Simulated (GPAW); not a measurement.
Crystal: Pr.

```xyz
2
Lattice="3.6690 0.0000 0.0000 -1.8345 3.1774 0.0000 0.0000 0.0000 5.9200" Properties=species:S:1:pos:R:3 pbc="T T T"
Pr    1.8345    1.0591    4.4400
Pr    0.0000    2.1183    1.4800
```

This isn't the form of Pr at room conditions, which is double hcp.

```yaml
Program: GPAW 26.7.0
Task: relaxation of cell and atoms
Functional: PBE
Dispersion: D3
Potentials_or_basis: GPAW PAW data sets (gpaw-data 1.2.1)
Cutoff: 800 eV
Basis: pw
k_mesh: 5 × 5 × 3
Occupations: fermi-dirac, width 0.05 eV
Spin: collinear spin, ferromagnetic start
Starting_moments: "[2.0, 2.0] μB"
```

At the start: pressure -3.7 GPa; volume 34.51 Å³/atom.

Task: Where does the relaxation end?

Result: Over 24 steps the energy falls by 109.2 meV/atom and the volume is 25.68 Å³/atom (-25.6 %); space group P6_3/mmc (No. 194, to 0.05 Å); moment 4.72 μB per cell.

Step by step:
| step | energy change (eV) | largest force (eV/Å) | pressure (GPa) | volume (Å³) |
| --- | --- | --- | --- | --- |
| 1 | 0.0000 | 0.0000 | -3.65 | 69.02 |
| 2 | -0.0193 | 0.0001 | -3.47 | 68.21 |
| 3 | -0.0535 | 0.0000 | -3.12 | 66.66 |
| 4 | -0.0948 | 0.0000 | -2.58 | 64.52 |
| 5 | -0.1342 | 0.0001 | -1.94 | 61.97 |
| 6 | -0.1668 | 0.0001 | -1.36 | 59.18 |
| 7 | -0.1932 | 0.0000 | -0.80 | 56.31 |
| 8 | -0.2093 | 0.0000 | -0.30 | 53.48 |
| 9 | -0.2194 | 0.0000 | 0.13 | 50.58 |
| 10 | -0.2194 | 0.0005 | 0.13 | 50.58 |
| 11 | -0.2193 | 0.0001 | 0.13 | 50.59 |
| 12 | -0.2193 | 0.0001 | 0.13 | 50.60 |
| 13 | -0.2193 | 0.0000 | 0.12 | 50.62 |
| 14 | -0.2193 | 0.0001 | 0.12 | 50.65 |
| 15 | -0.2193 | 0.0000 | 0.11 | 50.67 |
| 16 | -0.2192 | 0.0001 | 0.11 | 50.71 |
| 17 | -0.2192 | 0.0001 | 0.10 | 50.75 |
| 18 | -0.2191 | 0.0001 | 0.09 | 50.80 |
| 19 | -0.2190 | 0.0001 | 0.08 | 50.86 |
| 20 | -0.2190 | 0.0001 | 0.07 | 50.93 |
| 21 | -0.2189 | 0.0000 | 0.06 | 51.02 |
| 22 | -0.2188 | 0.0000 | 0.04 | 51.12 |
| 23 | -0.2186 | 0.0001 | 0.02 | 51.23 |
| 24 | -0.2184 | 0.0000 | 0.00 | 51.36 |

Final structure:
```xyz
2
Lattice="3.2871 0.0000 0.0000 -1.6436 2.8467 0.0000 0.0000 0.0000 5.4886" Properties=species:S:1:pos:R:3 pbc="T T T"
Pr    1.6436    0.9489    4.1164
Pr    0.0000    1.8978    1.3722
```

Caveat: the k mesh is coarse (spacing up to 0.40 Å⁻¹), so the values aren't converged; one-centre terms of the f shell are cut off; the magnetic or orbital state may not be the lowest; each step starts from the last one's moments, so a moment once lost doesn't come back; the real-space grid changes only in steps as the cell moves; the volume moved by over 15 % at a fixed basis, so the end points are rough; the volume moved by -26 % from the deposited cell, more than functionals usually miss; pairwise dispersion overbinds metals, which lowers pressure and volume.

Run time: the PBE+D3 cell relaxation behind this (2 atoms in its input) took 23 min of wall time on one thread of Arm Neoverse V1. The host was shared, so the time is rough.
